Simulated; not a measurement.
## PrAg: single point with PBE

Crystal: PrAg.

```
CELL_PARAMETERS angstrom
3.78000 0.00000 0.00000
0.00000 3.78000 0.00000
0.00000 0.00000 3.78000
ATOMIC_POSITIONS crystal
Pr 0.50000 0.50000 0.50000
Ag 0.00000 0.00000 0.00000
```

| Property | Result |
| --- | --- |
| Program | unnamed code |
| Task | single point |
| Functional | PBE |
| Potentials or basis | built-in PAW |
| Cutoff | 420 eV (not typed: the program's choice for these potentials) |
| k mesh | 7 × 7 × 7 |
| Occupations | fermi-dirac, width 0.05 eV |
| Spin | collinear spin, random start |
| Starting moments | [-1.8, 0.0] μB |

* Pressure: 0.0 GPa
* Band gap on the k mesh: none (metal or under the smearing width)
* Net moment: -2.60 μB per cell
* Absolute moment: 2.61 μB per cell
* Site moments: Pr -2.36; Ag -0.04 μB

Levels at points of the mesh, in eV from the Fermi level:
Spin up:
```
           k point  band 11  band 12  band 13  band 14  band 15  band 16  band 17  band 18
(0.00, 0.00, 0.00)    -5.19    -4.59    -4.59    -4.59     0.77     0.77     1.51     1.53
```
Spin down:
```tsv
k point	band 13	band 14	band 15	band 16	band 17	band 18	band 19	band 20	band 21	band 22
(0.00, 0.00, 0.00)	-4.60	-4.60	-0.12	-0.12	-0.01	0.25	0.25	0.57	0.63	0.63
```

It took 100 s on 2 threads of Arm Neoverse V1, on a shared host, peak memory 0.95 GiB.

Caveat: the magnetic or orbital state may not be the lowest; spin-orbit coupling is left out, which moves the levels of the heavy elements; without U or exact exchange the f levels are misplaced, which can close gaps and shift moments and volumes. The state reached can hang on the start; a lower one may exist.
